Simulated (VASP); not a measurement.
Here is a VASP 6.6.1 calculation.

The input INCAR:

```
ALGO = Fast
EDIFF = 1E-6
ENCUT = 520
GGA = PE
ISIF = 2
ISMEAR = 0
LASPH = T
LCHARG = F
LREAL = F
LWAVE = F
NBANDS = 35
NELM = 100
PREC = Accurate
SIGMA = 0.1
```

The input KPOINTS:

```
k-points
0
Gamma
  12 12 4
```

Contents of POSCAR:

```
Hf2S
1.0
    3.3879990029      0.0000000000      0.0000000000
   -1.6939995015      2.9340932045      0.0000000000
    0.0000000000      0.0000000000     11.8045453214
Hf S
4 2
Direct
    0.6666666667      0.3333333333      0.8993776954
    0.3333333333      0.6666666667      0.3993776954
    0.6666666667      0.3333333333      0.6006223046
    0.3333333333      0.6666666667      0.1006223046
    0.0000000000      0.0000000000      0.7500000000
    0.0000000000      0.0000000000      0.2500000000
```

Potentials or basis: VASP PAW PBE potentials, release 64 (Hf_pv, S).

Run with:

```bash
$ cat potpaw_PBE.64/Hf_pv/POTCAR potpaw_PBE.64/S/POTCAR > POTCAR
$ mpirun -np 1 vasp_std > vasp.out
```

Problem. Predict the largest force.

Solution. 0.019 eV/Å.

Problem. Predict the band gap on the k mesh.

Solution. None (metal or under the smearing width).

Problem. What does it give for the pressure?

Solution. -0.6 GPa.

Forces in eV/Å, atoms in the order of the input:
```
Hf   0.000  0.000 -0.019
Hf   0.000  0.000 -0.019
Hf   0.000  0.000  0.019
Hf   0.000  0.000  0.019
S    0.000  0.000  0.000
S    0.000  0.000  0.000
```

Spin-orbit coupling is left out, which matters for the levels of Hf.

The PBE single point behind this (6 atoms in its input) took 7.6 min of wall time on one MPI rank of AMD EPYC 7R43 (Zen 3). The host was shared with other jobs, which can slow a run.
